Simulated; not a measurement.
The system is TiSi.

```
Ti Si
1.0
     3.79895    0.00000    0.00000
     0.00000    1.80670    2.13948
     0.00000   -1.80670    2.13948
Ti Si
1 1
Direct
  0.00000 0.04484 0.04484
  0.50000 0.55666 0.55666
```

The cell comes from a database or a generator and needn't be the stable form of this composition.

| Property | Result |
| --- | --- |
| Program | unnamed code |
| Task | relaxation of cell and atoms |
| Functional | revPBE |
| Dispersion | D4 |
| Potentials or basis | built-in PAW |
| Cutoff | 420 eV (not typed: the program's choice for these potentials) |
| k mesh | 7 × 10 × 10 |
| Occupations | fermi-dirac, width 0.05 eV |
| Spin | no spin polarisation |

At the start: volume 14.68 Å³/atom.

Problem. Where does the relaxation end?

Solution. It ends after 7 steps and the volume is 14.11 Å³/atom (-3.9 %); space group Cmmm (No. 65, to 0.05 Å).

Step by step:
| step | energy change (eV) | largest force (eV/Å) | volume (Å³) |
| --- | --- | --- | --- |
| 1 | 0.0000 | 0.0462 | 29.37 |
| 2 | -0.0181 | 0.0417 | 28.11 |
| 3 | -0.0197 | 0.0293 | 28.24 |
| 4 | -0.0202 | 0.0085 | 28.26 |
| 5 | -0.0204 | 0.0020 | 28.22 |
| 6 | -0.0204 | 0.0001 | 28.23 |
| 7 | -0.0202 | 0.0001 | 28.23 |

Final structure:
```cif
data_structure
_symmetry_space_group_name_H-M 'P 1'
_symmetry_Int_Tables_number 1
_cell_length_a 3.7956
_cell_length_b 2.7402
_cell_length_c 2.7402
_cell_angle_alpha 82.058
_cell_angle_beta 90.000
_cell_angle_gamma 90.000
_cell_volume 28.23
loop_
_atom_site_label
_atom_site_type_symbol
_atom_site_fract_x
_atom_site_fract_y
_atom_site_fract_z
_atom_site_occupancy
Ti1 Ti 0.00000 0.05074 0.05074 1
Si1 Si 0.50000 0.55076 0.55076 1
```

Caveat: the plane-wave basis is chosen anew once the cell has moved, so the energies of steps on either side of that aren't comparable; pairwise dispersion overbinds metals, which lowers pressure and volume; the PAW data sets come from PBE, with cores solved anew for the run's functional, which leaves a small shift of forces and pressure.

Cost: the revPBE+D4 cell relaxation behind this (2 atoms in its input) took 20 s (wall time) on 2 threads of Arm Neoverse V2, with a peak memory of 0.37 GiB. Launch command: `dft run input.yaml --threads 2 --pin off --max-ram 5632MiB --backend cpu --events-out ev --progress --plain --runs-dir out`. The host was shared, so the time is rough. The program was a development build.
